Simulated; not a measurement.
Crystal: As.

```xyz
2
Lattice="1.8808 1.0859 3.5141 -1.8808 1.0859 3.5141 0.0000 -2.1718 3.5141" Properties=species:S:1:pos:R:3 pbc="T T T"
As    0.0000    0.0000    2.3825
As    0.0000    0.0000    8.1597
```

Base run:

```yaml
Program: an electronic-structure code
Functional: LDA
Potentials_or_basis: all-electron LAPW, scalar-relativistic
Cutoff: 291 eV (chosen from the basis error)
Basis_error_allowed: 0.001 eV/atom
k_mesh: 9 × 9 × 9
Occupations: fermi-dirac, width 0.05 eV
Spin: no spin polarisation
```

Its results: pressure -1.3 GPa; largest force 0.261 eV/Å.

Task: After a change of settings the same cell gave: pressure 0.3 GPa; largest force 0.368 eV/Å. Which change was it?
A. functional from LDA to PBEsol
B. functional from LDA to r2SCAN
C. functional from LDA to PBE

Result: A.

PBEsol binds less tightly than LDA, so the same cell stands under more pressure.

Cost: 4 timed runs behind this (inputs of 2 atoms) needed 24 to 30 s of wall time each, on one thread of Arm Neoverse V1 or Intel Xeon Platinum 8375C (Ice Lake). The hosts were shared with other jobs. The program was a development build.
